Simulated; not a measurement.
# Relaxation: Hg₃S₂Cl₂

Run with:

```bash
dft run input.yaml --threads 2 --pin off --max-ram 3584MiB --backend cpu --events-out ev --progress --plain --runs-dir out
```

Input:

```yaml
crystal:
  lattice:
    - [-4.41044269, 4.41044269, 4.41044269]
    - [4.41044269, -4.41044269, 4.41044269]
    - [4.41044269, 4.41044269, -4.41044269]
  atoms:
    - { symbol: Hg, position: [0.25, 0.5529, 0.3029] }
    - { symbol: Hg, position: [0.75, 0.9471, 0.1971] }
    - { symbol: Hg, position: [0.3029, 0.25, 0.5529] }
    - { symbol: Hg, position: [0.1971, 0.75, 0.9471] }
    - { symbol: Hg, position: [0.5529, 0.3029, 0.25] }
    - { symbol: Hg, position: [0.9471, 0.1971, 0.75] }
    - { symbol: S, position: [0.5356, 0.5356, 0.5356] }
    - { symbol: S, position: [0.5, 0.0, 0.9644] }
    - { symbol: S, position: [0.9644, 0.5, 0.0] }
    - { symbol: S, position: [0.0, 0.9644, 0.5] }
    - { symbol: Cl, position: [0.0202, 0.0202, 0.0202] }
    - { symbol: Cl, position: [0.5, 0.0, 0.4798] }
    - { symbol: Cl, position: [0.4798, 0.5, 0.0] }
    - { symbol: Cl, position: [0.0, 0.4798, 0.5] }
  symmetry: { tolerance: 0.0003 }
kpoints:
  mp_grid: { grid: [4, 4, 4], shift: [0, 0, 0] }
magnetization:
  spin_polarized: false
scf:
  occupations: { method: fermi_dirac }
  lower_state_search: "off"
hamiltonian:
  pseudopotentials: { kind: paw }
  xc: r2scan
basis:
  ecutwfc: 500
  fft_grid_basis: typed
relax:
  max_steps: 40
  cell: { p_target: 5.0 }
  f_tol: 0.03
output:
  forces: true
  stress: true
  eigenvalues: true
  bader: true
  populations: true
  elf: true
  write_potential: true
  volumetric_format: npy
  dos:
    e_range: [-12, 8]
    de: 0.05
    projected: { site_lists: { Cl: [Cl], Hg: [Hg], S: [S] } }
  write_density: true
checkpoint:
  read: saved_state
```

Origin of the cell: a database entry, scaled a little.

The smearing width isn't typed, so it takes its default of 0.1 eV.

The saved state is a converged single point of the same cell.

Output (shortened):

```
SCF iter   1: F=-90931.598732 eV  HF=-90931.597335 eV  Δρ=5.75e-4  dr2=9.46e-4  dr2_τ=4.29e-4
SCF iter   2: F=-90931.599160 eV  HF=-90931.598964 eV  Δρ=2.97e-4  dr2=2.23e-4  dr2_τ=8.58e-5
SCF iter   3: F=-90931.599246 eV  HF=-90931.599234 eV  Δρ=5.81e-5  dr2=1.40e-5  dr2_τ=1.21e-6
SCF iter   4: F=-90931.599708 eV  HF=-90931.599707 eV  Δρ=1.75e-5  dr2=1.22e-6  dr2_τ=1.40e-7
SCF iter   5: F=-90931.599708 eV  HF=-90931.599708 eV  Δρ=4.65e-6  dr2=8.29e-8  dr2_τ=1.53e-8
relax step   1: F+E_penalty+E_count = -90931.599708 eV  Δ(F+E_penalty+E_count) = +0.000e0 eV  max|allowed force component| = 2.568e-1 eV/Å  Δτ_max = 0.0000 Å  P = +3.765 GPa  Ω = 343.168 Å³ […]
relax step   2: F+E_penalty+E_count = -90930.849954 eV  Δ(F+E_penalty+E_count) = +7.498e-1 eV  max|allowed force component| = 9.521e-2 eV/Å  Δτ_max = 0.1413 Å  P = +7.075 GPa  Ω = 315.765 Å³ […]
relax step   3: F+E_penalty+E_count = -90931.317610 eV  Δ(F+E_penalty+E_count) = -4.677e-1 eV  max|allowed force component| = 1.806e-1 eV/Å  Δτ_max = 0.0784 Å  P = +3.787 GPa  Ω = 328.352 Å³ […]
relax step   4: F+E_penalty+E_count = -90931.252900 eV  Δ(F+E_penalty+E_count) = +6.471e-2 eV  max|allowed force component| = 2.924e-2 eV/Å  Δτ_max = 0.0436 Å  P = +4.829 GPa  Ω = 325.239 Å³ […]
relax step   5: F+E_penalty+E_count = -90931.220146 eV  Δ(F+E_penalty+E_count) = +3.275e-2 eV  max|allowed force component| = 2.108e-2 eV/Å  Δτ_max = 0.0190 Å  P = +4.982 GPa  Ω = 324.112 Å³ […]
relax step   6: F+E_penalty+E_count = -90931.215878 eV  Δ(F+E_penalty+E_count) = +4.269e-3 eV  max|allowed force component| = 2.095e-2 eV/Å  Δτ_max = 0.0000 Å  P = +4.972 GPa  Ω = 324.112 Å³  stress off target by 2.76e-2 GPa […]
SCF 6 converged in 5 iterations: F = -90931.215878 eV  dr2 = 7.92e-11
basis re-selected at this cell: Δ(F+E_penalty+E_count) = +4.269e-3 eV, ΔP = -0.010 GPa vs the last step (what re-selecting the basis moved, of the pressure what is left beyond the Pulay corre […]
SCF converged after 5 iterations
Free energy (F): -90931.215878 eV
Harris-Foulkes:  -90931.215878 eV  (|F-HF|=4.37e-11)
Internal energy: -90931.215875 eV  (E = F + TS)
E sigma→0 (E₀):  -90931.215876 eV
Entropy (-TS):   -0.000003 eV (-0.000 meV/atom)
Fermi energy:    8.743468 eV
--- Per-component energies (eV) ---
  E_band       = -3084.237192
  E_kinetic    = 4694.611059
  E_local      = -21888.276609  (includes V_loc(G=0)·N_el)
  E_nonlocal   = 679.732867
  E_hartree    = 9338.844724
  E_xc         = -2030.556028
  E_vxc        = -2650.542744  (∫ρ·V_xc dr)
  E_paw        = -64933.268435  (= ΣΔE_a)
  E_vpaw       = -2761.818063  (= ΣTr[D̂ρ^β])
  E_aug_tail   = 0.002503  (compensation charges beyond the density's cutoff)
  E_vtau       = 164.363450  (kinetic-family band-sum trace: ∫τ·v_τ [+ j·A + Jᵃ·Aᵃ] dr)
  E_ewald      = -16790.427695
  E_core_change = -1.878260  (= ΣΔE_core)
  E_smearing   = -0.000003  (= −TS)
  Σ components = -90931.215878   (vs F -90931.215878, Δ=0.00e0)
--- Forces (eV/Å), atoms counted from 1 ---
  atom   1  Hg     0.020954    -0.000000     0.000000
  atom   2  Hg    -0.020954    -0.000000     0.000000
  atom   3  Hg    -0.000000     0.020954     0.000000
  atom   4  Hg    -0.000000    -0.020954     0.000000
  atom   5  Hg     0.000000     0.000000     0.020954
  atom   6  Hg    -0.000000    -0.000000    -0.020954
  atom   7  S      0.003344     0.003344     0.003344
  atom   8  S     -0.003344    -0.003344     0.003344
  atom   9  S      0.003344    -0.003344    -0.003344
  atom  10  S     -0.003344     0.003344    -0.003344
  atom  11  Cl    -0.003044    -0.003044    -0.003044
  atom  12  Cl     0.003044     0.003044    -0.003044
  atom  13  Cl    -0.003044     0.003044     0.003044
  atom  14  Cl     0.003044    -0.003044     0.003044
  max |Σ_I F_I| component: 8.24e-18 eV/Å
--- Stress (GPa, compression-positive) ---
        4.972424      -0.000000       0.000000
       -0.000000       4.972424       0.000000
        0.000000      -0.000000       4.972424
  P = ⅓ Tr σ = 4.9724 GPa (49.724 kbar)
--- Relaxed structure (5 steps of the walk, 5 accepted, 1 SCFs on fresh bases) ---
  F+E_penalty+E_count = -90931.215878 eV   max|allowed force component| = 2.095e-2 eV/Å   (the final SCF, on the basis selected at the relaxed cell)
  cell:  # Å, volume = 324.1125 Å³
    - [-4.327249, 4.327249, 4.327249]
    - [4.327249, -4.327249, 4.327249]
    - [4.327249, 4.327249, -4.327249]
  atoms:
    - { symbol: Hg, position: [0.25, 0.560579, 0.310579] }
    - { symbol: Hg, position: [0.750000, 0.939421, 0.189421] }
    - { symbol: Hg, position: [0.310579, 0.25, 0.560579] }
    - { symbol: Hg, position: [0.189421, 0.750000, 0.939421] }
    - { symbol: Hg, position: [0.560579, 0.310579, 0.25] }
    - { symbol: Hg, position: [0.939421, 0.189421, 0.750000] }
    - { symbol: S, position: [0.552728, 0.552728, 0.552728] }
    - { symbol: S, position: [0.5, 0.0, 0.947272] }
    - { symbol: S, position: [0.947272, 0.5, 0.0] }
    - { symbol: S, position: [0.0, 0.947272, 0.5] }
    - { symbol: Cl, position: [0.039875, 0.039875, 0.039875] }
    - { symbol: Cl, position: [0.500000, 0.0, 0.460125] }
    - { symbol: Cl, position: [0.460125, 0.500000, 0.0] }
    - { symbol: Cl, position: [-3.469e-18, 0.460125, 0.500000] }
--- Löwdin populations: 14 sites ---
  site symbol       q [e]
     0     Hg     18.8996
     1     Hg     18.8996
     2     Hg     18.8996
     3     Hg     18.8996
     4     Hg     18.8996
     5     Hg     18.8996
     6      S      6.6772
     7      S      6.6772
     8      S      6.6772
     9      S      6.6772
    10     Cl      7.7029
    11     Cl      7.7029
    12     Cl      7.7029
    13     Cl      7.7029
  spilling = 0.006293 (of n_electrons = 172.000000)
--- Bader charges: 14 sites ---
  site symbol  charge [e]  shift [e]
     0     Hg      0.6962     0.0048
     1     Hg      0.6962     0.0048
     2     Hg      0.6962     0.0048
     3     Hg      0.6962     0.0048
     4     Hg      0.6962     0.0048
     5     Hg      0.6962     0.0048
     6      S     -0.4318     0.0072
     7      S     -0.4318     0.0072
     8      S     -0.4318     0.0072
     9      S     -0.4318     0.0072
    10     Cl     -0.6125     0.0000
    11     Cl     -0.6125     0.0000
    12     Cl     -0.6125     0.0000
    13     Cl     -0.6125     0.0000
  estimated error of the sums over rays = 2.3e-4 e
```

Before:

Space group I2_13 (No. 199); the run's cell has a = 7.639 Å, b = 7.639 Å, c = 7.639 Å, α = 109.47°, β = 109.47°, γ = 109.47°. Shortest distances: Hg–S 2.39 Å, Cl–Hg 2.83 Å, Hg–Hg 3.50 Å.

After:

Space group I2_13 (No. 199); the run's cell has a = 7.495 Å, b = 7.495 Å, c = 7.495 Å, α = 109.47°, β = 109.47°, γ = 109.47°. Shortest distances: Hg–S 2.42 Å, Cl–Hg 2.76 Å, Hg–Hg 3.49 Å.

```
Enthalpy lowered by     : 15.1 meV/atom
Volume change           : -5.55 %
Final pressure          : 4.97 GPa
Relaxation steps listed : 6
```

Caveats: no spin-orbit coupling, though heavy elements are present; the relaxation held the start's symmetry, so the end may be a saddle point.

Time: 4.4 min on 2 threads of Arm Neoverse V1 (shared host), peak memory 1.5 GiB, from a saved density.
